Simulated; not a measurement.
# ThSiO₄: 17O NMR of the central transition

Cell: a structure deposited in the COD whose atoms were relaxed with PBE, the cell held.

```cif
data_ThSiO4
_symmetry_space_group_name_H-M 'I4_1/amd:1'
_symmetry_Int_Tables_number 141
_cell_length_a 7.1480
_cell_length_b 7.1480
_cell_length_c 6.3090
_cell_angle_alpha 90.000
_cell_angle_beta 90.000
_cell_angle_gamma 90.000
loop_
_atom_site_label
_atom_site_type_symbol
_atom_site_symmetry_multiplicity
_atom_site_Wyckoff_symbol
_atom_site_fract_x
_atom_site_fract_y
_atom_site_fract_z
Th Th 4 a 0.0000 0.0000 0.0000
Si Si 4 b 0.0000 0.0000 0.5000
O O 16 h 0.0000 0.1773 0.3338
```

One atom of each set is listed; the run and its k-mesh use a cell of 12 atoms with edges of 5.96, 5.96, 5.96 Å.

The numbers come from a DFT calculation (PBE, plane waves and PAW, scalar-relativistic, 420 eV cutoff, Γ-centred 5×5×5 k-points, Fermi–Dirac smearing 0.02 eV).

17O has I = 5/2 and Q = -25.58 mb (Pyykkö 2018); at 21.1 T its Larmor frequency is ν₀ = 121.8 MHz. Only the quadrupole interaction is simulated: positions count from each site's isotropic chemical shift, and J coupling is left out, as are shift anisotropy and dipolar coupling, which fast spinning averages.

(1) Simulate the second-order pattern (fast magic-angle spinning, Gaussian broadening 0.06 kHz) of site O (1 Si at 1.64 Å; also 2 Th at 2.37–2.46 Å).

## Answers

(1) The calculation gives C_Q = -3.14 MHz and η = 0.20, so ν_Q = 0.471 MHz and the centre of gravity lies at -4.04 ppm (-0.493 kHz).

| offset (kHz) | height |
| --- | --- |
| -1.271 | 0 |
| -1.218 | 4 |
| -1.165 | 8 |
| -1.112 | 8 |
| -1.059 | 8 |
| -1.005 | 9 |
| -0.952 | 9 |
| -0.899 | 10 |
| -0.846 | 23 |
| -0.793 | 51 |
| -0.740 | 79 |
| -0.687 | 85 |
| -0.634 | 66 |
| -0.581 | 59 |
| -0.528 | 57 |
| -0.474 | 57 |
| -0.421 | 59 |
| -0.368 | 64 |
| -0.315 | 76 |
| -0.262 | 100 |
| -0.209 | 88 |
| -0.156 | 65 |
| -0.103 | 25 |
| -0.050 | 1 |

At O V_zz points along its bond to Si (within 5°).

The database positions were far from equilibrium, so the relaxed structure may not be the compound's real one.

Time and hardware: a run of the calculation behind this (12 atoms in its input) took 27 s on one thread of Intel Xeon 6975P-C (Granite Rapids). Command: `dft run input.yaml --threads 1 --pin off --max-ram 3072MiB --backend cpu --events-out ev --progress --plain --runs-dir out`. The host was shared with other jobs. The program was a development build.
